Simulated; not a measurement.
**SiTe2: the effect of functional**

Crystal: SiTe2.

```
CELL_PARAMETERS angstrom
3.80047 0.00000 0.00000
-1.90024 3.29130 0.00000
0.00000 0.00000 7.07909
ATOMIC_POSITIONS crystal
Te 0.66667 0.33333 0.22659
Te 0.33333 0.66667 0.77341
Si 0.00000 0.00000 0.00000
```

The cell comes from a database or a generator and needn't be the stable form of this composition.

Alike in all runs:

- Program: an electronic-structure code
- Task: band structure
- Potentials or basis: all-electron LAPW, scalar-relativistic
- Basis error allowed: 0.002 eV/atom
- k mesh: 8 × 8 × 4
- Occupations: fermi-dirac, width 0.05 eV
- Spin: no spin polarisation

**Question.** One run gave: pressure -2.5 GPa. Which functional did it use?
A. LDA
B. r2SCAN
C. PBEsol

**Answer.** A.

| functional | cutoff | pressure (GPa) |
| --- | --- | --- |
| PBEsol | 183 eV (chosen from the basis error) | -1.5 |
| LDA | 184 eV (chosen from the basis error) | -2.5 |
| r2SCAN | 183 eV (chosen from the basis error) | 0.0 |

Caveats: this functional lacks dispersion, which binds the layers, so the pressure and a relaxed spacing across them are unreliable (some runs).

Wall times with 3 atoms in the input: LDA band structure, 9.9 s; PBEsol band structure, 10 s; r2SCAN band structure, 11 s. They ran on 2 threads of Arm Neoverse V2. This isn't a like-for-like benchmark. The hosts were shared with other jobs. The program was a development build.
